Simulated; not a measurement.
## Gradients around a point defect in Al2O3 with Se replacing O

Defect: Se replacing O, neutral cell, 40 atoms; a supercell of Al2O3 (space group Pbcn) built from a computed structure from the Materials Project (it need not be an observed phase), with the ions relaxed around the defect (PBE).

```yaml
crystal:
  lattice:
    - [0.00000, 4.84693, 4.98540]
    - [7.08994, 0.00000, 4.98540]
    - [7.08994, 4.84693, 0.00000]
  atoms:
    - { symbol: Al, position: [0.95998, 0.06636, 0.30092] }
    - { symbol: Al, position: [0.45238, 0.59479, 0.79071] }
    - { symbol: Al, position: [0.07959, 0.42480, 0.17605] }
    - { symbol: Al, position: [0.55942, 0.92052, 0.68986] }
    - { symbol: Al, position: [0.32811, 0.18996, 0.92145] }
    - { symbol: Al, position: [0.83468, 0.69663, 0.41439] }
    - { symbol: Al, position: [0.15700, 0.81153, 0.08080] }
    - { symbol: Al, position: [0.64916, 0.30317, 0.62615] }
    - { symbol: Al, position: [0.50304, 0.45117, 0.17343] }
    - { symbol: Al, position: [0.05827, 0.91883, 0.68721] }
    - { symbol: Al, position: [0.45320, 0.08074, 0.30336] }
    - { symbol: Al, position: [0.94355, 0.58622, 0.80402] }
    - { symbol: Al, position: [0.16368, 0.30217, 0.58960] }
    - { symbol: Al, position: [0.66754, 0.79901, 0.08837] }
    - { symbol: Al, position: [0.33731, 0.69142, 0.41800] }
    - { symbol: Al, position: [0.83992, 0.18812, 0.92165] }
    - { symbol: Se, position: [0.76457, 0.32930, 0.33491] }
    - { symbol: O, position: [0.27950, 0.82485, 0.82980] }
    - { symbol: O, position: [0.08609, 0.31965, 0.02038] }
    - { symbol: O, position: [0.58379, 0.82078, 0.52746] }
    - { symbol: O, position: [0.08766, 0.52615, 0.31320] }
    - { symbol: O, position: [0.57277, 0.02458, 0.82518] }
    - { symbol: O, position: [0.56704, 0.32541, 0.83649] }
    - { symbol: O, position: [0.07039, 0.82052, 0.32705] }
    - { symbol: O, position: [0.72726, 0.15964, 0.16896] }
    - { symbol: O, position: [0.22829, 0.67674, 0.66685] }
    - { symbol: O, position: [0.40768, 0.18148, 0.47251] }
    - { symbol: O, position: [0.93068, 0.69067, 0.95889] }
    - { symbol: O, position: [0.42604, 0.97016, 0.18247] }
    - { symbol: O, position: [0.92334, 0.47181, 0.68137] }
    - { symbol: O, position: [0.93336, 0.16698, 0.68587] }
    - { symbol: O, position: [0.41983, 0.68591, 0.17040] }
    - { symbol: O, position: [0.14646, 0.09835, 0.90522] }
    - { symbol: O, position: [0.63987, 0.60395, 0.41416] }
    - { symbol: O, position: [0.35690, 0.40179, 0.08607] }
    - { symbol: O, position: [0.85714, 0.88899, 0.60097] }
    - { symbol: O, position: [0.85255, 0.89053, 0.10350] }
    - { symbol: O, position: [0.34402, 0.39717, 0.61017] }
    - { symbol: O, position: [0.16204, 0.09391, 0.39667] }
    - { symbol: O, position: [0.64593, 0.60525, 0.89549] }
```

Sites (sets of like atoms) are named by element and the number of their first atom in this list.

The defect sits at fractional position (0.7646, 0.3293, 0.3349).

Method: Kohn–Sham DFT, PBE, plane waves and PAW, scalar-relativistic, 420 eV cutoff, Γ-centred 3×3×3 k-points, Fermi–Dirac smearing 0.01 eV.

V_zz is the principal component of the electric field gradient with the largest magnitude, η = (V_xx − V_yy)/V_zz and C_Q = eQV_zz/h.

Moments used: Q(27Al) = 146.6 mb; Q(17O) = -25.58 mb. A dash for C_Q marks nuclei without such a moment.

The last gradient column comes from a run on the pure host: its own cell of 20 atoms at the same lattice, PBE, 4×5×5 k-points, ions relaxed with PBE. Small differences can come from the two k-meshes.

Problem. List the sites by distance from the defect with their parameters.

Solution. The run is not spin-polarised.

```json
{"site": "Se", "atoms alike": "1", "distance (Å)": "0.00", "to the next image (Å)": "6.95", "V_zz (10²¹ V/m²)": "-6.19", "η": "0.45", "C_Q (MHz)": "–", "V_zz (η) in the pure host": "O -3.93 (0.22)"}
{"site": "Al8", "atoms alike": "1", "distance (Å)": "2.18", "to the next image (Å)": "6.15", "V_zz (10²¹ V/m²)": "-3.16", "η": "0.29", "C_Q (MHz)": "-11.2", "V_zz (η) in the pure host": "1.29 (0.68)"}
{"site": "Al9", "atoms alike": "1", "distance (Å)": "2.18", "to the next image (Å)": "5.13", "V_zz (10²¹ V/m²)": "-3.65", "η": "0.56", "C_Q (MHz)": "-12.9", "V_zz (η) in the pure host": "1.29 (0.68)"}
{"site": "Al3", "atoms alike": "1", "distance (Å)": "2.23", "to the next image (Å)": "5.06", "V_zz (10²¹ V/m²)": "-3.66", "η": "0.13", "C_Q (MHz)": "-13.0", "V_zz (η) in the pure host": "1.29 (0.68)"}
{"site": "Al1", "atoms alike": "1", "distance (Å)": "2.27", "to the next image (Å)": "6.44", "V_zz (10²¹ V/m²)": "-2.50", "η": "0.56", "C_Q (MHz)": "-8.85", "V_zz (η) in the pure host": "1.29 (0.68)"}
{"site": "O34", "atoms alike": "1", "distance (Å)": "2.63", "to the next image (Å)": "6.24", "V_zz (10²¹ V/m²)": "-4.93", "η": "0.26", "C_Q (MHz)": "3.05", "V_zz (η) in the pure host": "-2.93 (0.30)"}
{"site": "O39", "atoms alike": "1", "distance (Å)": "2.67", "to the next image (Å)": "5.08", "V_zz (10²¹ V/m²)": "-2.57", "η": "0.52", "C_Q (MHz)": "1.59", "V_zz (η) in the pure host": "-2.93 (0.30)"}
{"site": "O27", "atoms alike": "1", "distance (Å)": "2.73", "to the next image (Å)": "4.52", "V_zz (10²¹ V/m²)": "-5.56", "η": "0.12", "C_Q (MHz)": "3.44", "V_zz (η) in the pure host": "-3.93 (0.22)"}
{"site": "O36", "atoms alike": "1", "distance (Å)": "2.75", "to the next image (Å)": "4.67", "V_zz (10²¹ V/m²)": "-1.92", "η": "0.53", "C_Q (MHz)": "1.19", "V_zz (η) in the pure host": "-2.93 (0.30)"}
{"site": "O25", "atoms alike": "1", "distance (Å)": "2.77", "to the next image (Å)": "6.02", "V_zz (10²¹ V/m²)": "-4.94", "η": "0.82", "C_Q (MHz)": "3.05", "V_zz (η) in the pure host": "-3.93 (0.22)"}
{"site": "Al2", "atoms alike": "1", "distance (Å)": "4.60", "to the next image (Å)": "5.17", "V_zz (10²¹ V/m²)": "2.03", "η": "0.22", "C_Q (MHz)": "7.18", "V_zz (η) in the pure host": "1.29 (0.68)"}
{"site": "O18", "atoms alike": "1", "distance (Å)": "4.80", "to the next image (Å)": "4.90", "V_zz (10²¹ V/m²)": "-3.57", "η": "0.37", "C_Q (MHz)": "2.21", "V_zz (η) in the pure host": "-3.93 (0.22)"}
```

The nearest sites are listed, then the nearest (where missing) and the farthest of each element, and those where the tensor moves most: 12 of 40 sites, with |V_zz| up to 4.67 on the others.

Against the pure host, among the host's own atoms, the gradient tensor moves most on Al8 at 2.18 Å, by 3.95 along its most changed direction (V_zz from 1.29 to -3.16); on O18, the farthest listed (4.80 Å), it moves by 0.76. On Al9, Al3 and Al1 the largest value lies along another axis than in the host, so the two V_zz can't be compared directly.

The impurity has 4 Al at 2.18–2.27 Å; also 3 Al at 2.95–3.21 Å.

The defect repeats with the cell of 40 atoms, so it feels its images. O18 lies about as near to a second image as to the first, so V_zz and η there (zeros too) aren't those beside a lone defect. The cell keeps the host's lattice, and with the defect in it the PBE pressure is 13 GPa.

The relaxation (6 steps) took 6.9 min of wall time (6.9 min of CPU time) and 1 GiB at its peak, on 1 thread of Arm Neoverse V2 (aarch64; 8 cores open to the job, memory cap 3.0 GiB, no GPU), a shared host with a load of 0.3 a core.
